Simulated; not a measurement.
**Calculated with an electronic-structure code: Ti₃Hg, relaxation**

The input file (plane waves):

```yaml
crystal:
  lattice:
    - [5.2302073, 0.0, 0.0]
    - [0.0, 5.2302073, 0.0]
    - [0.0, 0.0, 5.2302073]
  atoms:
    - { symbol: Ti, position: [0.25, 0.0, 0.5] }
    - { symbol: Ti, position: [0.5, 0.75, 0.0] }
    - { symbol: Ti, position: [0.75, 0.0, 0.5] }
    - { symbol: Ti, position: [0.5, 0.25, 0.0] }
    - { symbol: Ti, position: [0.0, 0.5, 0.75] }
    - { symbol: Ti, position: [0.0, 0.5, 0.25] }
    - { symbol: Hg, position: [0.0, 0.0, 0.0] }
    - { symbol: Hg, position: [0.5, 0.5, 0.5] }
  symmetry: { tolerance: 0.0003 }
kpoints:
  mp_grid: { grid: [7, 7, 7], shift: [0, 0, 0] }
magnetization:
  spin_polarized: false
scf:
  occupations: { method: fermi_dirac }
  lower_state_search: "off"
hamiltonian:
  pseudopotentials: { kind: paw }
  xc: pbe
basis:
  ecutwfc: 420
  fft_grid_basis: typed
relax:
  max_steps: 80
  cell: { p_target: 0.0 }
  f_tol: 0.03
output:
  forces: true
  stress: true
  eigenvalues: true
  bader: true
  populations: true
  elf: true
  write_potential: true
  volumetric_format: npy
  dos:
    e_range: [-12, 8]
    de: 0.05
    projected: { site_lists: { Hg: [Hg], Ti: [Ti] } }
checkpoint:
  read: saved_state
```

The command:

```bash
dft run input.yaml --threads 2 --pin off --max-ram 2560MiB --backend cpu --events-out ev --progress --plain --runs-dir out
```

Origin of the cell: a database entry, scaled a little.

The smearing width isn't typed, so it takes its default of 0.1 eV.

The saved state is a converged single point of the same cell.

Excerpt of the output:

```
Pseudopotentials: kind: paw
Pseudopotential: Ti, paw, valence charge 12, recommended cutoff 420 eV (normal), Ti.paw
Pseudopotential: Hg, paw, valence charge 20, recommended cutoff 420 eV (normal), Hg.paw
Functional definition: PBE
  exchange = pbe_x(kappa = kappa, mu = beta*pi^2/3)
  correlation = pbe_c(beta = beta)
Crystal: 8 atoms, lattice volume = 143.073 Å³
Basis set: ecut = 420 eV, 2801 PW (Γ), exchange–correlation on 72×72×72 points (8 copies of the dense FFT grid, shifted against one another)
Bands: 68, of which v1, the nominal top of the filled ones, is band 56 counted from 1 (55 counted from 0)
Symmetry: 48 space group operations
Space group: Pm-3n (ITA 223), of the structure as read, at distance tolerance 1.6e-3 Å
[… 6 lines left out …]
Initial density: read from a saved state, or passed on in memory by an earlier SCF of this step, an earlier step, the calling program or the single point that the run made first
Functional: x = pbe(κ = 0.804, μ = 0.219515), c = pbe(β = 0.066725)
SCF iter   1: F=—  HF=-42625.960884 eV  Δρ=1.16e-3  dr2=1.58e-3
SCF iter   2: F=—  HF=-42625.960696 eV  Δρ=5.23e-4  dr2=3.75e-4
SCF iter   3: F=—  HF=-42625.960670 eV  Δρ=1.39e-4  dr2=4.07e-5
SCF iter   4: F=—  HF=-42625.960701 eV  Δρ=3.78e-5  dr2=1.85e-6
SCF iter   5: F=—  HF=-42625.960701 eV  Δρ=9.14e-6  dr2=1.12e-7
SCF iter   6: F=-42625.960701 eV  HF=-42625.960701 eV  Δρ=2.41e-6  dr2=5.21e-9
relax step   1: F+E_penalty+E_count = -42625.960701 eV  Δ(F+E_penalty+E_count) = +0.000e0 eV  max|allowed force component| = 1.301e-17 eV/Å  Δτ_max = 0.0000 Å  P = -2.164 GPa  Ω = 143.073 Å³ […]
relax step   2: F+E_penalty+E_count = -42625.939466 eV  Δ(F+E_penalty+E_count) = +2.123e-2 eV  max|allowed force component| = 2.917e-17 eV/Å  Δτ_max = 0.0000 Å  P = +3.496 GPa  Ω = 136.468 Å³ […]
relax step   3: F+E_penalty+E_count = -42625.979894 eV  Δ(F+E_penalty+E_count) = -1.919e-2 eV  max|allowed force component| = 2.179e-17 eV/Å  Δτ_max = 0.0000 Å  P = -0.106 GPa  Ω = 140.473 Å³ […]
relax step   4: F+E_penalty+E_count = -42625.979961 eV  Δ(F+E_penalty+E_count) = -6.677e-5 eV  max|allowed force component| = 3.589e-17 eV/Å  Δτ_max = 0.0000 Å  P = -0.001 GPa  Ω = 140.347 Å³ […]
relax step   5: F+E_penalty+E_count = -42625.979396 eV  Δ(F+E_penalty+E_count) = +5.649e-4 eV  max|allowed force component| = 2.468e-17 eV/Å  Δτ_max = 0.0000 Å  P = +0.004 GPa  Ω = 140.347 Å³  stress off target by 3.79e-3 GPa […]
SCF 5 converged in 9 iterations: F = -42625.979396 eV  dr2 = 1.17e-16
basis re-selected at this cell: Δ(F+E_penalty+E_count) = +5.649e-4 eV, ΔP = +0.005 GPa vs the last step (what re-selecting the basis moved, of the pressure what is left beyond the Pulay corre […]
SCF converged after 9 iterations
Free energy (F): -42625.979396 eV
Harris-Foulkes:  -42625.979396 eV  (|F-HF|=0.00e0)
Internal energy: -42625.723947 eV  (E = F + TS)
E sigma→0 (E₀):  -42625.851671 eV
Entropy (-TS):   -0.255449 eV (-31.931 meV/atom)
Fermi energy:    15.198544 eV
--- Per-component energies (eV) ---
  E_band       = -1600.183079
  E_kinetic    = 2844.173807
  E_local      = -9624.917769  (includes V_loc(G=0)·N_el)
  E_nonlocal   = 185.565861
  E_hartree    = 4078.546600
  E_xc         = -1030.917364
  E_vxc        = -1263.665802  (∫ρ·V_xc dr)
  E_paw        = -26168.426827  (= ΣΔE_a)
  E_vpaw       = -1898.434923  (= ΣTr[D̂ρ^β])
  E_aug_tail   = 0.002549  (compensation charges beyond the density's cutoff)
  E_ewald      = -12909.750802
  E_smearing   = -0.255449  (= −TS)
  Σ components = -42625.979396   (vs F -42625.979396, Δ=0.00e0)
--- Forces (eV/Å), atoms counted from 1 ---
  atom   1  Ti     0.000000    -0.000000    -0.000000
  atom   2  Ti    -0.000000    -0.000000     0.000000
  atom   3  Ti     0.000000     0.000000     0.000000
  atom   4  Ti     0.000000     0.000000    -0.000000
  atom   5  Ti    -0.000000     0.000000    -0.000000
  atom   6  Ti     0.000000    -0.000000    -0.000000
  atom   7  Hg    -0.000000     0.000000     0.000000
  atom   8  Hg    -0.000000     0.000000     0.000000
  max |Σ_I F_I| component: 1.47e-17 eV/Å
--- Stress (GPa, compression-positive) ---
        0.003788      -0.000000       0.000000
       -0.000000       0.003788      -0.000000
        0.000000      -0.000000       0.003788
  P = ⅓ Tr σ = 0.0038 GPa (0.038 kbar)
--- Relaxed structure (4 steps of the walk, 3 accepted, 1 SCFs on fresh bases) ---
  F+E_penalty+E_count = -42625.979396 eV   max|allowed force component| = 2.468e-17 eV/Å   (the final SCF, on the basis selected at the relaxed cell)
  cell:  # Å, volume = 140.3473 Å³
    - [5.196784, 0.0, 0.0]
    - [0.0, 5.196784, 0.0]
    - [0.0, 0.0, 5.196784]
  atoms:
    - { symbol: Ti, position: [0.250000, 0.0, 0.500000] }
    - { symbol: Ti, position: [0.500000, 0.75, 0.0] }
    - { symbol: Ti, position: [0.75, 0.0, 0.500000] }
    - { symbol: Ti, position: [0.500000, 0.250000, 0.0] }
    - { symbol: Ti, position: [0.0, 0.500000, 0.75] }
    - { symbol: Ti, position: [0.0, 0.500000, 0.250000] }
    - { symbol: Hg, position: [0.0, 0.0, 0.0] }
    - { symbol: Hg, position: [0.500000, 0.500000, 0.500000] }
--- Löwdin populations: 8 sites ---
  site symbol       q [e]
     0     Ti     12.0102
     1     Ti     12.0102
     2     Ti     12.0102
     3     Ti     12.0102
     4     Ti     12.0102
     5     Ti     12.0102
     6     Hg     19.0086
     7     Hg     19.0086
  spilling = 0.017160 (of n_electrons = 112.000000)
--- Bader charges: 8 sites ---
  site symbol  charge [e]  shift [e]
     0     Ti      0.6627     0.0017
     1     Ti      0.6627     0.0017
     2     Ti      0.6628     0.0017
     3     Ti      0.6627     0.0017
     4     Ti      0.6628     0.0017
     5     Ti      0.6628     0.0017
     6     Hg     -1.9883     0.0051
     7     Hg     -1.9882     0.0051
  estimated error of the sums over rays = 3.6e-4 e
```

Before:

Space group Pm-3n (No. 223); the run's cell has a = 5.230 Å, b = 5.230 Å, c = 5.230 Å, α = 90.00°, β = 90.00°, γ = 90.00°. Shortest distances: Ti–Ti 2.62 Å, Hg–Ti 2.92 Å.

After:

Space group Pm-3n (No. 223); the run's cell has a = 5.197 Å, b = 5.197 Å, c = 5.197 Å, α = 90.00°, β = 90.00°, γ = 90.00°. Shortest distances: Ti–Ti 2.60 Å, Hg–Ti 2.91 Å.

| Property | Result |
| --- | --- |
| Free energy lowered by | 2.3 meV/atom |
| Volume change | -1.90 % |
| Final pressure | 0.00 GPa |
| Relaxation steps listed | 5 |
| Gap on the mesh | none (metal) |

Caveats: no moments, though an odd count or open d shells may carry them; no spin-orbit coupling, though heavy elements are present; the relaxation held the start's symmetry, so the end may be a saddle point.

Time: 110 s on 2 threads of Arm Neoverse N1, on a shared host, peak memory 0.54 GiB, from a saved density.
